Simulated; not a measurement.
# Si (diamond type): the dielectric function from several functionals

How does Si (diamond type) absorb light if electrons and holes don't interact? The runs, in order: HSE06 for the gap; optics with PBE on 6×6×6; optics with r2SCAN on 6×6×6; optics with PBE and scissors to the HSE06 gap on 6×6×6.

Method: plane waves, PAW; no local fields, no excitons.

## 1. Starting point

The structure is cubic, space group Fd-3m (No. 227). The conventional cell has a = 5.444 Å, b = 5.444 Å, c = 5.444 Å, α = 90.00°, β = 90.00°, γ = 90.00°. Around Si (site symmetry -43m) lie 4 Si at 2.36 Å.

As a file:

```
Si
1.0
     0.00000    2.72212    2.72212
     2.72212    0.00000    2.72212
     2.72212    2.72212    0.00000
Si
2
Direct
  0.00000 0.00000 0.00000
  0.25000 0.25000 0.25000
```

Cell and atoms come from an earlier r2SCAN relaxation.

## 2. The gap to aim at

The input, input.yaml:

```yaml
crystal:
  lattice:
    - [0.0, 2.7221188962, 2.7221188962]
    - [2.7221188962, 0.0, 2.7221188962]
    - [2.7221188962, 2.7221188962, 0.0]
  atoms:
    - { symbol: Si, position: [0.0, 0.0, 0.0] }
    - { symbol: Si, position: [0.25, 0.25, 0.25] }
kpoints:
  mp_grid: { grid: [4, 4, 4] }
  band_path:
    path:
      - [0.0, 0.0, 0.0]
      - [0.5, 0.0, 0.5]
      - [0.625, 0.25, 0.625]
      - [0.375, 0.375, 0.75]
      - [0.5, 0.5, 0.5]
      - [0.5, 0.25, 0.75]
      - [0.0, 0.419271, 0.419271]
    npoints: 1
hamiltonian:
  xc: hse06
scf:
  occupations: { method: fixed }
  n_extra_bands: 4
output:
  forces: true
  stress: true
  eigenvalues: true
```

On the command line:

```console
dft run input.yaml --threads 4 --pin off --max-ram 3686MiB --backend cpu --events-out ev --progress --plain --runs-dir out
```

Further steps of the session: Optics, PBE; Optics, r2SCAN; Optics, PBE with a scissors shift.

**Question.** What will the summary of the whole plan be? Wanted: ε∞, PBE; ε∞, r2SCAN; tallest peak of ε₂, PBE; tallest peak of ε₂, r2SCAN; HSE06 direct gap.

**Answer**, as computed:

| quantity | value |
| --- | --- |
| ε∞, PBE | 13.54 |
| ε∞, r2SCAN | 11.95 |
| ε∞, PBE + 0.78 eV scissors | 11.44 |
| tallest peak of ε₂, PBE | 61.2 at 3.75 eV |
| tallest peak of ε₂, r2SCAN | 56.8 at 4.10 eV |
| tallest peak of ε₂, PBE + 0.78 eV scissors | 61.1 at 4.55 eV |
| HSE06 direct gap | 3.33 eV |

In words: PBE + 0.78 eV scissors has the widest direct gap (3.33 eV) and PBE the narrowest (2.55 eV); ε∞ is 11.44 and 13.54: a wider gap screens less. Local fields and excitons are left out: both change ε∞, and without excitons the onset lacks its lines.

**Sources of the measured values.**

Silicon, diamond-cubic phase (Si-I, Fd-3m): measured properties

Q: What are the lattice dimensions?
A: X-ray diffraction at room temperature on 99.999% pure silicon compressed in helium gives a zero-pressure volume of 20.021 ± 0.001 Å³ per atom from a Vinet fit [2]. A Birch–Murnaghan fit to the same data gives about 0.01 Å³ less [2], so the choice of equation outweighs the quoted error. EXAFS on a reference crystal gives a Si–Si distance of 2.355 ± 0.003 Å [8]. A static calculation omits zero-point expansion, which enlarges the volume by roughly 0.5%; thermal expansion up to room temperature adds much less.

Q: How stiff is the crystal?
A: Phonon imaging of an undoped [100] platelet at ambient conditions gives C₁₁ = 165.7, C₁₂ = 63.9 and C₄₄ = 79.5 GPa, from a fit that leaves out the undetected fast transverse mode [6]. At 7.75 GPa the constants are 196.9, 104 and 80 GPa [6]. The ambient set implies a bulk modulus near 98 GPa, the usual value. The Vinet fit gives 101.5 ± 0.3 GPa with a pressure derivative of 3.43 ± 0.05 [2]; this derivative is unusually low (about 4.2 is usual), and since the two parameters are correlated, they are best used together. For the third-order combination C₁₁₁ + 2C₁₁₂, phonon imaging gives −1860 GPa, beside −1854 and −1729 GPa quoted from earlier experiments [6].

Q: What is the band gap?
A: The indirect optical gap is 1.1230 ± 0.0023 eV at 293 K, measured by transmittance on a non-irradiated, high-resistivity phosphorus-doped crystal [1]. It is the intercept of a straight line fitted to the square root of the absorption coefficient between 1.2 and 1.3 eV [1], so it still contains phonon and exciton energies. Electron–phonon coupling places the gap below that of a static lattice: zero-point motion lowers it by roughly 0.06 eV, and warming to room temperature by roughly another 0.05 eV.

Q: What other spectroscopic values are there?
A: Second-derivative ellipsometry at room temperature places the E₁ and E₂ critical points at 3.4 and 4.3 eV; the silicon wafer lay under a suboxide layer, and the source assigns both features to the wafer [4]. The refractive index, derived from reflectance, is 3.476 ± 0.014 at 1543 nm and 3.441 ± 0.025 at 2140 nm [3]. At 2504 and 3011 nm it is 3.31 and 3.30, each ± 0.16 [3]; this apparent drop lies within the error and should not be read as dispersion. The Raman line of a silicon substrate beneath ReS₂ lies at 520.7 cm⁻¹ at room temperature [5]. In photoemission from clean p-type Si(100), the Si 2p level lies 98.90 ± 0.05 eV below the valence-band edge, which was found by linear extrapolation [7].

Q: Up to what pressure does this phase persist?
A: On compression in helium at room temperature, diffraction peaks of the β-tin and Imma phases appear at 13.1 GPa, alongside those of the diamond phase [2]. This is an onset on loading, and the equilibrium transition pressure may be lower.

Sources

[1] "Influence of radiation damage on the absorption of near-infrared light in silicon" (2019, arXiv:1905.03874)
[2] "Quasi-hydrostatic equation of state of silicon up to 1 megabar at ambient temperature" (2019, doi:10.1038/s41598-019-51931-1)
[3] "Tunable Optical Coherence Tomography in the Infrared Range Using Visible Photons" (2017, arXiv:1710.02343)
[4] "Investigation of physical and electrical properties of a suboxide layer at Si/Si-hexafluoride interface" (2024, doi:10.1038/s41598-024-63377-1)
[5] "Raman vibrational spectra of bulk to monolayer ReS2 with lower symmetry" (2015, arXiv:1502.02835)
[6] "Equation of State, Stability, Anisotropy and Nonlinear Elasticity of Diamond-Cubic (ZB) Silicon by Phonon Imaging at High Pressure" (2010, arXiv:1007.2730)
[7] "Effects of Annealing Ambient on the Characteristics of LaAlO3 Films Grown by Atomic Layer Deposition" (2017, doi:10.1186/s11671-017-1889-z)
[8] "High resolution scanning tunnelling microscopy and extended x-ray-absorption fine structure study of the (533) silicide structure on Cu(001)" (2013, arXiv:1308.2076)

Time and hardware: 4 timed runs behind this (inputs of 2 atoms) took 2.2 to 9 s of wall time each, on 4 threads of Arm Neoverse N1. For example: HSE06 single point, 9 s. The hosts were shared, so the times are rough. The program was a development build.
